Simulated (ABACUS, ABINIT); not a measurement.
This is a calculation of SrC2 for ABINIT 10.8.3 (patched build). Atoms were shifted at random by some hundredths of an Å from the given cell, which wasn't relaxed again for these runs. 

The input run.abi:

```
# Pseudopotentials
pp_dirpath "./"
pseudos "Sr.upf, C.upf"

# Structure
acell 4.4618853913 4.4618853913 4.4618853913 Angstrom
rprim
    -0.4610494936     0.4610494936     0.7581996630
     0.4610494936    -0.4610494936     0.7581996630
     0.4610494936     0.4610494936    -0.7581996630
ntypat 2
znucl 38 6
natom 3
typat 1 2 2
xred
     0.0004460000    -0.0084180000    -0.0015780000
     0.6000670000     0.5946160000     0.0164340000
     0.4265580000     0.4230490000     0.0185810000
chkprim 0
chksymtnons 0
tolsym 1.0e-6

# Plane-wave basis
ecut 1115.666836 eV

# k points
kptopt 1
ngkpt 9 9 9
nshiftk 1
shiftk 0.0 0.0 0.0

# Exchange and correlation
ixc -116133

# Bands and occupations
nband 13
occopt 3
tsmear 0.00183747

# SCF cycle
nstep 100
tolvrs 1.0e-10

# Output
iomode 3
prtwf 0
prtden 0
prteig 0
prtebands 0
enunit 1
```

Potentials or basis: PseudoDojo NC SR PBEsol v0.4.1 standard.

Run with:

```bash
$ mpirun --bind-to none -np 4 abinit run.abi > log 2>&1
```

Translate it to ABACUS 3.10.1. Potentials or basis there: PseudoDojo NC SR 0.4.1 PBEsol standard, plane waves, cutoff 1116 eV.

As run (cutoffs and basis follow the program's own potentials, and thresholds, step limits or extra output files can differ):

INPUT

```
INPUT_PARAMETERS
suffix              SrC2
calculation         scf
basis_type          pw
pseudo_dir          ./
symmetry            1
dft_functional      pbesol
ecutwfc             82
pseudo_rcut         7
nspin               1
nbands              13
ks_solver           dav
smearing_method     fd
smearing_sigma      0.00367493
scf_thr             1e-08
scf_nmax            100
mixing_type         broyden
mixing_beta         0.7
cal_force           1
cal_stress          1
kpar                4
```

The input STRU:

```
ATOMIC_SPECIES
Sr 87.6200 Sr.upf
C 12.0110 C.upf

LATTICE_CONSTANT
1.8897261246

LATTICE_VECTORS
-2.0571500000 2.0571500000 3.3830000000
2.0571500000 -2.0571500000 3.3830000000
2.0571500000 2.0571500000 -3.3830000000

ATOMIC_POSITIONS
Direct

Sr
0.0
1
0.0004460000 -0.0084180000 -0.0015780000 1 1 1

C
0.0
2
0.6000670000 0.5946160000 0.0164340000 1 1 1
0.4265580000 0.4230490000 0.0185810000 1 1 1
```

File KPT:

```
K_POINTS
0
Gamma
9 9 9 0 0 0
```

Potentials or basis: PseudoDojo NC SR 0.4.1 PBEsol standard, plane waves.

Run with:

```sh
$ OMP_NUM_THREADS=1 mpirun -np 4 abacus > log
```

Both were run:

|  | ABINIT | ABACUS |
| --- | --- | --- |
| Pressure | 7.1 GPa | 7.1 GPa |
| Largest force | 8.850 eV/Å | 8.849 eV/Å |
| Energy over the undisturbed cell | 43.9 meV/atom | 43.9 meV/atom |

Pressure is positive in compression.

Wall time with 3 atoms in the input: PBEsol single point in ABINIT, 2.8 min, on 4 MPI ranks of Intel Xeon 6975P-C (Granite Rapids). The hosts were shared with other jobs.
